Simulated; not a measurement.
# AlIr (Pm-3m): notebook, part 3 of 3

## (5) Relaxation of cell and atoms, PBE, target pressure 10 GPa, at which the enthalpy is minimised

The input, input.yaml:

```yaml
crystal:
  lattice:
    - [2.99455485, 0.0, 0.0]
    - [0.0, 2.99455485, 0.0]
    - [0.0, 0.0, 2.99455485]
  atoms:
    - { symbol: Ir, position: [0.5, 0.5, 0.5] }
    - { symbol: Al, position: [0.0, 0.0, 0.0] }
hamiltonian:
  xc: pbe
  pseudopotentials: { kind: paw }
kpoints:
  mp_grid: { grid: [9, 9, 9] }
scf:
  occupations: { method: fermi_dirac, width: 0.05 }
output:
  forces: true
  stress: true
  eigenvalues: true
relax:
  f_tol: 0.01
  max_steps: 40
  cell: { stress_tol: 0.05, p_target: 10.0 }
```

Potentials or basis: built-in PAW.

Started as:

```bash
$ dft run input.yaml --threads 2 --pin off --max-ram 5632MiB --backend cpu --events-out ev --progress --plain --runs-dir out
```

Output:

```text
Warning: RAYON_NUM_THREADS=2 ignored (pool sized by the plan → 2); use --threads N
Engine: dft, aarch64-unknown-linux-gnu
Pseudopotentials: kind: paw
Pseudopotential: Ir, paw, valence charge 17, recommended cutoff 420 eV (normal), Ir.paw
Pseudopotential: Al, paw, valence charge 3, recommended cutoff 420 eV (normal), Al.paw
Functional definition: PBE
  parameter kappa = 0.804
  parameter beta = 0.06672455060314922
  exchange = pbe_x(kappa = kappa, mu = beta*pi^2/3)
  correlation = pbe_c(beta = beta)
Crystal: 2 atoms, lattice volume = 26.853 Å³
Basis set: ecut = 420 eV, 515 PW (Γ), exchange–correlation on 48×48×48 points (8 copies of the dense FFT grid, shifted against one another)
Bands: 14, of which v1, the nominal top of the filled ones, is band 10 counted from 1 (9 counted from 0)
Symmetry: 48 space group operations
Space group: Pm-3m (ITA 221), of the structure as read, at distance tolerance 3.0e-5 Å
k-points: 35 of 729
Non-local potential: Ir, projectors of the file, l = 0: 3, l = 1: 2, l = 2: 2, l = 3: 1
Non-local potential: Al, projectors of the file, l = 0: 2, l = 1: 2, l = 2: 1
PAW form: soft (Blöchl's): semilocal exchange-correlation on the pseudo side does not see the compensation charge
PAW one-centre angular grid: Ir, 590 points (default); XC on 64 Gauss nodes
PAW one-centre angular grid: Al, 110 points (default); XC on 64 Gauss nodes
Initial density: superposition of atomic densities (neutral atoms: chi_scale 0, normalization atom), corrected by the library's trained network
Initial wavefunctions: pseudopotential atomic-orbital guess
Functional: x = pbe(κ = 0.804, μ = 0.2195149727645171), c = pbe(β = 0.06672455060314922)
SCF iter   1: F=—  HF=-12474.660669 eV  |F-HF|=—  |Δ(HF+E_count)|=         —  Δρ=3.08e-3  dr2=8.36e-4  ethr=1.77e-3  ⟨swp⟩=4.4  Hψ=2323  notcnv=0
preconditioner: auto → none  [insulator: Δε(μ)=0.139 eV  Ē_g=9.666 eV  σ=0.050 eV  W_gap=0.57  n_scr=6 (ndim 8)  ℏωp=24.8 eV  f_vac=0.000  D(μ)=0.46/eV (n_scr^D=0)  ε∞_Penn≈7.6]
SCF iter   2: F=—  HF=-12474.661165 eV  |F-HF|=—  |Δ(HF+E_count)|=   4.97e-4  Δρ=1.53e-3  dr2=1.72e-4  ethr=4.18e-6  ⟨swp⟩=2.1  Hψ=970  notcnv=0
SCF iter   3: F=—  HF=-12474.661246 eV  |F-HF|=—  |Δ(HF+E_count)|=   8.10e-5  Δρ=1.07e-4  dr2=1.58e-6  ethr=8.59e-7  ⟨swp⟩=2.1  Hψ=648  notcnv=0
SCF iter   4: F=—  HF=-12474.661231 eV  |F-HF|=—  |Δ(HF+E_count)|=   1.49e-5  Δρ=2.72e-5  dr2=4.73e-8  ethr=7.88e-9  ⟨swp⟩=2.5  Hψ=777  notcnv=0
iter 5 did not close the SCF: its close was put off for the readings that it lacked (scf_convergence_deferred on its scf_iter line)
SCF iter   5: F=-12474.661231 eV  HF=-12474.661231 eV  |F-HF|=5.06e-10  |Δ(HF+E_count)|=   3.78e-8  Δρ=3.84e-6  dr2=1.73e-9  ethr=2.37e-10  ⟨swp⟩=2.3  Hψ=724  notcnv=0
SCF iter   6: F=-12474.661231 eV  HF=-12474.661231 eV  |F-HF|=1.82e-12  |Δ(HF+E_count)|=   1.16e-9  Δρ=4.76e-7  dr2=2.32e-11  ethr=8.64e-12  ⟨swp⟩=1.9  Hψ=1439  notcnv=0
SCF 1 converged in 6 iterations: F = -12474.661231 eV  dr2 = 2.32e-11
relax step   1: F+E_penalty+E_count = -12474.66123141 eV  Δ(F+E_penalty+E_count) = +0.000e0 eV  max|allowed force component| = 7.047e-29 eV/Å  Δτ_max = 0.0000 Å  P = +4.894 GPa  Ω = 26.853 Å³  (6 SCF iters, dr2 threshold 1.00e-7 eV, accepted)
Crystal: 2 atoms, lattice volume = 26.040 Å³
Basis set: ecut = 420 eV, 485 PW (Γ), exchange–correlation on 48×48×48 points (8 copies of the dense FFT grid, shifted against one another)
[... 37 lines left out ...]
iter 5 did not close the SCF: its close was put off for the readings that it lacked (scf_convergence_deferred on its scf_iter line)
SCF iter   5: F=-12474.637561 eV  HF=-12474.637561 eV  |F-HF|=1.82e-12  |Δ(HF+E_count)|=  7.28e-12  Δρ=1.62e-8  dr2=6.76e-14  ethr=1.00e-12  ⟨swp⟩=1.0  Hψ=490  notcnv=0
SCF iter   6: F=-12474.637561 eV  HF=-12474.637561 eV  |F-HF|=5.46e-12  |Δ(HF+E_count)|=  7.28e-12  Δρ=1.18e-9  dr2=4.30e-16  ethr=1.00e-12  ⟨swp⟩=1.0  Hψ=1120  notcnv=0
SCF 4 converged in 6 iterations: F = -12474.637561 eV  dr2 = 4.30e-16
relax step   4: F+E_penalty+E_count = -12474.63756119 eV  Δ(F+E_penalty+E_count) = +5.980e-4 eV  max|allowed force component| = 2.307e-29 eV/Å  Δτ_max = 0.0000 Å  P = +9.998 GPa  Ω = 26.336 Å³  energy of the carried Pulay correction = +2.384e-4 eV  (6 SCF iters, dr2 threshold 2.64e-8 eV, accepted)
Basis set: ecut = 420 eV, 485 PW (Γ), exchange–correlation on 40×40×40 points (8 copies of the dense FFT grid, shifted against one another)
Initial wavefunctions: pseudopotential atomic-orbital guess (no wavefunctions were taken with the density)
iter 1 solved again at ethr=1.96e-9 eV; its pass at ethr=3.10e-3 eV (dr2=3.93e-7 eV) is discarded
SCF iter   1: F=—  HF=-12474.637382 eV  |F-HF|=—  |Δ(HF+E_count)|=         —  Δρ=4.74e-5  dr2=9.54e-8  ethr=1.96e-9  ⟨swp⟩=3.9  Hψ=4011  notcnv=0
SCF iter   2: F=—  HF=-12474.637329 eV  |F-HF|=—  |Δ(HF+E_count)|=   5.28e-5  Δρ=2.23e-5  dr2=2.04e-8  ethr=4.77e-10  ⟨swp⟩=2.0  Hψ=691  notcnv=0
SCF iter   3: F=—  HF=-12474.637329 eV  |F-HF|=—  |Δ(HF+E_count)|=   7.87e-9  Δρ=3.27e-6  dr2=7.87e-10  ethr=1.02e-10  ⟨swp⟩=2.8  Hψ=820  notcnv=0
SCF iter   4: F=—  HF=-12474.637329 eV  |F-HF|=—  |Δ(HF+E_count)|=  4.09e-10  Δρ=7.05e-7  dr2=5.05e-11  ethr=3.93e-12  ⟨swp⟩=2.5  Hψ=703  notcnv=0
iter 5 did not close the SCF: its close was put off for the readings that it lacked (scf_convergence_deferred on its scf_iter line)
SCF iter   5: F=-12474.637329 eV  HF=-12474.637329 eV  |F-HF|=1.82e-12  |Δ(HF+E_count)|=  3.27e-11  Δρ=1.88e-7  dr2=5.55e-12  ethr=1.00e-12  ⟨swp⟩=1.0  Hψ=490  notcnv=0
SCF iter   6: F=-12474.637329 eV  HF=-12474.637329 eV  |F-HF|=3.64e-12  |Δ(HF+E_count)|=  3.64e-12  Δρ=6.50e-9  dr2=1.07e-14  ethr=1.00e-12  ⟨swp⟩=3.6  Hψ=1784  notcnv=0
SCF 5 converged in 6 iterations: F = -12474.637329 eV  dr2 = 1.07e-14
relax step   5: F+E_penalty+E_count = -12474.63732894 eV  Δ(F+E_penalty+E_count) = +2.323e-4 eV  max|allowed force component| = 1.466e-29 eV/Å  Δτ_max = 0.0000 Å  P = +9.998 GPa  Ω = 26.336 Å³  stress off target by 1.66e-3 GPa  SCF on the basis re-selected at this cell (its energy is not comparable with the rows above)  (6 SCF iters)
basis re-selected at this cell: Δ(F+E_penalty+E_count) = +2.323e-4 eV, ΔP = +0.000 GPa vs the last step (what re-selecting the basis moved, of the pressure what is left beyond the Pulay correction that the steps carried, after the strain that the cell walked since its last selection, with what the two solves' SCF thresholds leave and, on support functions, any second-order correction that the steps lacked; it is no measure of the basis error at this ecutwfc). The dense FFT grid was sized anew with the basis: this SCF ran on 20×20×20 points, the steps before it on 24×24×24, so part of this shift can come from that change (see relax.cell in the input reference). This SCF's stress stands 1.66e-3 GPa from its target on what of the cell is left free (relax.cell.stress_tol is 5.00e-2 GPa) and its largest allowed force component is 1.47e-29 eV/Å (relax.f_tol is 1.00e-2 eV/Å): within both
SCF converged after 6 iterations
Free energy (F): -12474.637329 eV
Harris-Foulkes:  -12474.637329 eV  (|F-HF|=3.64e-12)
Internal energy: -12474.633861 eV  (E = F + TS)
E sigma→0 (E₀):  -12474.635595 eV
Entropy (-TS):   -0.003468 eV (-1.734 meV/atom)
Fermi energy:    19.386075 eV
--- Per-component energies (eV) ---
  E_band       = -153.298380
  E_kinetic    = 653.523107
  E_local      = -1609.006515  (includes V_loc(G=0)·N_el)
  E_nonlocal   = 82.467735
  E_hartree    = 644.619954
  E_xc         = -310.813203
  E_vxc        = -333.167770  (∫ρ·V_xc dr)
  E_paw        = -9691.372437  (= ΣΔE_a)
  E_vpaw       = -236.354900  (= ΣTr[D̂ρ^β])
  E_aug_tail   = 0.000060  (compensation charges beyond the density's cutoff)
  E_ewald      = -2244.052563
  E_smearing   = -0.003468  (= −TS)
  E_closure    = 0.000000  (closes the sum)
  Σ components = -12474.637329   (vs F -12474.637329, Δ=0.00e0)
--- Forces (eV/Å), atoms counted from 1 ---
  atom   1  Ir     0.00000000    -0.00000000     0.00000000
  atom   2  Al     0.00000000     0.00000000     0.00000000
  max |Σ_I F_I| component: 2.96e-29 eV/Å
--- Stress (GPa, compression-positive) ---
        9.998341       0.000000       0.000000
        0.000000       9.998341       0.000000
        0.000000       0.000000       9.998341
  P = ⅓ Tr σ = 9.9983 GPa (99.983 kbar)
--- Band table (eV; the first three rows and the last of 35) ---
  k-point 0: bands = ["-73.3289", "-30.1965", "-30.1965", "-30.1965", "6.9767", "13.4246", "13.4246", "17.5857", "17.5857", "17.5857", "23.7104", "23.7104", "23.7104", "29.3386"]
  k-point 1: bands = ["-73.3281", "-30.2167", "-30.1949", "-30.1949", "7.2300", "13.5079", "13.5237", "17.2675", "17.2675", "17.6187", "22.6168", "24.2109", "24.2109", "28.6787"]
  k-point 2: bands = ["-73.3263", "-30.2674", "-30.1908", "-30.1908", "7.9576", "13.6500", "13.7305", "16.6024", "16.6024", "17.7036", "20.8808", "25.4159", "25.4159", "27.3145"]
  k-point 34: bands = ["-73.3112", "-30.3270", "-30.3268", "-30.3268", "12.4033", "12.6128", "12.6128", "18.7313", "18.7313", "20.1637", "20.8782", "21.9412", "21.9412", "26.6247"]
--- Relaxed structure (4 steps of the walk, 4 accepted, 1 SCFs on fresh bases) ---
  F+E_penalty+E_count = -12474.63732894 eV   max|allowed force component| = 1.466e-29 eV/Å   (the final SCF, on the basis selected at the relaxed cell)
  cell:  # Å, volume = 26.3357 Å³
    - [2.975190057177318, 5.777789833161706e-34, -3.2098832406453924e-34]
    - [1.9259299443872356e-34, 2.975190057177318, 3.209883240645393e-35]
    - [-3.2098832406453932e-34, 3.209883240645393e-35, 2.975190057177318]
  atoms:
    - { symbol: Ir, position: [0.49999999999999994, 0.49999999999999994, 0.49999999999999994] }
    - { symbol: Al, position: [-7.235369849497205e-35, 5.359533221847536e-36, -6.093083836560678e-49] }
```

Wall time 2.3 s (2 threads of Arm Neoverse V2, shared host); peak memory 0.29 GiB.

What came out:

| Property | Result |
| --- | --- |
| Free energy | -12474.6373 eV |
| Relaxed volume | 13.17 Å³/atom |
| Relaxed cell | a = 2.975 Å, b = 2.975 Å, c = 2.975 Å, α = 90.00°, β = 90.00°, γ = 90.00° |
| Space group after relaxing (to 0.05 Å) | Pm-3m (No. 221) |
| Energy change on relaxing (the enthalpy is what falls) | +12.0 meV/atom |
| Ionic steps | 5 |
| Pressure after relaxing | 10.0 GPa |
| Band gap on the k mesh | none (metal or under the smearing width) |

Step by step:
```
step  energy change (eV)  largest force (eV/Å)  volume (Å³)
   1              0.0000                0.0000        26.85
   2              0.0449                0.0000        26.04
   3              0.0231                0.0000        26.35
   4              0.0237                0.0000        26.34
   5              0.0239                0.0000        26.34
```

Final structure:
```
Ir Al
1.0
     2.97519    0.00000    0.00000
     0.00000    2.97519    0.00000
     0.00000    0.00000    2.97519
Ir Al
1 1
Direct
  0.50000 0.50000 0.50000
  0.00000 0.00000 0.00000
```

Caveat: the plane-wave basis is chosen anew once the cell has moved, so the energies of steps on either side of that aren't comparable. Spin-orbit coupling is left out, which matters for the levels of Ir.

## (6) Relaxation of cell and atoms, PBE, target pressure 20 GPa, at which the enthalpy is minimised

input.yaml, as its differences from that of step 5:

```diff
@@ -22,2 +22,2 @@
   max_steps: 40
-  cell: { stress_tol: 0.05, p_target: 10.0 }
+  cell: { stress_tol: 0.05, p_target: 20.0 }
```

Potentials or basis: built-in PAW.

Started as:

```bash
$ dft run input.yaml --threads 2 --pin off --max-ram 5632MiB --backend cpu --events-out ev --progress --plain --runs-dir out
```

It took 2.8 s on 2 threads of Arm Neoverse V2, shared host; peak memory 0.29 GiB.

It converged, with:

```
Free energy                                            : -12474.5559 eV
Relaxed volume                                         : 12.73 Å³/atom
Relaxed cell                                           : a = 2.942 Å, b = 2.942 Å, c = 2.942 Å, α = 90.00°, β = 90.00°, γ = 90.00°
Space group after relaxing (to 0.05 Å)                 : Pm-3m (No. 221)
Energy change on relaxing (the enthalpy is what falls) : +52.7 meV/atom
Ionic steps                                            : 6
Pressure after relaxing                                : 20.0 GPa
Band gap on the k mesh                                 : none (metal or under the smearing width)
```

Step by step:
| step | energy change (eV) | largest force (eV/Å) | volume (Å³) |
| --- | --- | --- | --- |
| 1 | 0.0000 | 0.0000 | 26.85 |
| 2 | 0.2627 | 0.0000 | 24.50 |
| 3 | 0.0942 | 0.0000 | 25.54 |
| 4 | 0.1040 | 0.0000 | 25.46 |
| 5 | 0.1046 | 0.0000 | 25.46 |
| 6 | 0.1053 | 0.0000 | 25.46 |

Final structure:
```cif
data_structure
_symmetry_space_group_name_H-M 'P 1'
_symmetry_Int_Tables_number 1
_cell_length_a 2.9417
_cell_length_b 2.9417
_cell_length_c 2.9417
_cell_angle_alpha 90.000
_cell_angle_beta 90.000
_cell_angle_gamma 90.000
_cell_volume 25.46
loop_
_atom_site_label
_atom_site_type_symbol
_atom_site_fract_x
_atom_site_fract_y
_atom_site_fract_z
_atom_site_occupancy
Ir1 Ir 0.50000 0.50000 0.50000 1
Al1 Al 0.00000 0.00000 0.00000 1
```

Levels at points of the mesh, in eV from the Fermi level:
```tsv
k point	band 6	band 7	band 8	band 9	band 10	band 11	band 12	band 13	band 14
(0.00, 0.00, 0.00)	-6.27	-6.27	-1.88	-1.88	-1.88	4.39	4.39	4.39	10.07
```

Caveat: the plane-wave basis is chosen anew once the cell has moved, so the energies of steps on either side of that aren't comparable. Spin-orbit coupling is left out, which matters for the levels of Ir.

## (7) Summary

```tsv
cell	target pressure (GPa)	gap on the mesh (eV)	pressure (GPa)
relaxed	-	none	0.0
relaxed to 2 GPa	2	none	2.0
relaxed to 5 GPa	5	none	5.0
relaxed to 10 GPa	10	none	10.0
relaxed to 20 GPa	20	none	20.0
```

Alike in all rows: task relaxation of cell and atoms; level PBE; potentials or basis built-in PAW; no spin polarisation; k mesh 9 × 9 × 9; cutoff (eV) 420; smearing fermi-dirac 0.05 eV.

Caveats: the plane-wave basis is chosen anew once the cell has moved, so the energies of steps on either side of that aren't comparable.

Absolute energies hang on the potentials; compare differences alone.
